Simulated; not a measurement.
EuMg2Sb2:

```xyz
5
Lattice="4.6950 0.0000 0.0000 -2.3475 4.0660 0.0000 0.0000 0.0000 7.7240" Properties=species:S:1:pos:R:3 pbc="T T T"
Eu    0.0000    0.0000    0.0000
Sb    0.0000    2.7107    1.9534
Sb    2.3475    1.3553    5.7706
Mg    2.3475    1.3553    2.8517
Mg    0.0000    2.7107    4.8723
```

* Program: an electronic-structure code
* Task: relaxation of cell and atoms
* Functional: revPBE
* Dispersion: D3(BJ)
* Potentials or basis: built-in PAW
* Cutoff: 420 eV (not typed: the program's choice for these potentials)
* k mesh: 7 × 7 × 4
* Occupations: fermi-dirac, width 0.05 eV
* Spin: collinear spin, ferromagnetic start
* Starting moments: [7.0, 0.0, 0.0, 0.0, 0.0] μB

At the start: volume 29.49 Å³/atom.

Question: Where does the relaxation end?

Answer: It ends after 6 steps and the volume is 27.70 Å³/atom (-6.1 %); space group P-3m1 (No. 164, to 0.05 Å); moment 7.00 μB per cell.

The path:
```csv
step,energy change (eV),largest force (eV/Å),volume (Å³)
1,0.0000,0.1047,147.45
2,-0.0737,0.0847,137.50
3,-0.0781,0.0405,138.50
4,-0.0783,0.0130,138.57
5,-0.0784,0.0001,138.48
6,-0.0763,0.0001,138.48
```

Final structure:
```cif
data_structure
_symmetry_space_group_name_H-M 'P 1'
_symmetry_Int_Tables_number 1
_cell_length_a 4.6300
_cell_length_b 4.6300
_cell_length_c 7.4593
_cell_angle_alpha 90.000
_cell_angle_beta 90.000
_cell_angle_gamma 120.000
_cell_volume 138.48
loop_
_atom_site_label
_atom_site_type_symbol
_atom_site_fract_x
_atom_site_fract_y
_atom_site_fract_z
_atom_site_occupancy
Eu1 Eu 0.00000 0.00000 0.00000 1
Sb1 Sb 0.33333 0.66667 0.24680 1
Sb2 Sb 0.66667 0.33333 0.75320 1
Mg1 Mg 0.66667 0.33333 0.36864 1
Mg2 Mg 0.33333 0.66667 0.63136 1
```

Caveat: the plane-wave basis is chosen anew once the cell has moved, so the energies of steps on either side of that aren't comparable; a cell with one magnetic atom can't hold antiferromagnetic order, which such compounds often take; without U or exact exchange the f levels are misplaced, which can close gaps and shift moments and volumes; the PAW data sets come from PBE, with cores solved anew for the run's functional, which leaves a small shift of forces and pressure.

Run time: the revPBE+D3(BJ) cell relaxation behind this (5 atoms in its input) took 60 s of wall time on 2 threads of Arm Neoverse V2, with a peak memory of 0.62 GiB. The command was `dft run input.yaml --threads 2 --pin off --max-ram 5632MiB --backend cpu --events-out ev --progress --plain --runs-dir out`. The host was shared with other jobs. The program was a development build.
